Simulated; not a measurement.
The system is NaCl.

```
Cl Na
1.0
     0.00000    2.79406    2.79406
     2.79406    0.00000    2.79406
     2.79406    2.79406    0.00000
Cl Na
1 1
Direct
  0.50000 0.50000 0.50000
  0.00000 0.00000 0.00000
```

The cell is a database's computed one.

Base run:

| Property | Result |
| --- | --- |
| Program | unnamed code |
| Functional | r2SCAN |
| Potentials or basis | all-electron LAPW, scalar-relativistic |
| Cutoff | 169 eV (chosen from the basis error) |
| Basis error allowed | 0.001 eV/atom |
| k mesh | 8 × 8 × 8 |
| Occupations | fermi-dirac, width 0.05 eV |
| Spin | no spin polarisation |

Its results: band gap on the k mesh 6.01 eV, direct; pressure 0.3 GPa.

**Question.** After a change of settings the same cell gave: band gap on the k mesh 5.49 eV, direct; pressure 3.3 GPa. Which change was it?
A. functional from r2SCAN to PBEsol
B. functional from r2SCAN to revPBE
C. functional from r2SCAN to PBEsol; occupations from fermi-dirac, width 0.05 eV to gaussian, width 0.02 eV

**Answer.** B.

r2SCAN gives the wider gap, since meta-GGAs in the generalised Kohn-Sham scheme recover part of the derivative discontinuity.

Runs at the PBE level aren't shown here.

Wall times with 2 atoms in the input: PBEsol single point, 2.8 s; PBEsol band structure, 4 s; revPBE band structure, 5 s; r2SCAN band structure, 7.4 s. They ran on one thread of Arm Neoverse V1 or Arm Neoverse V2. The times give a sense of scale, and aren't a controlled comparison. The hosts were shared, and the program was a development build.
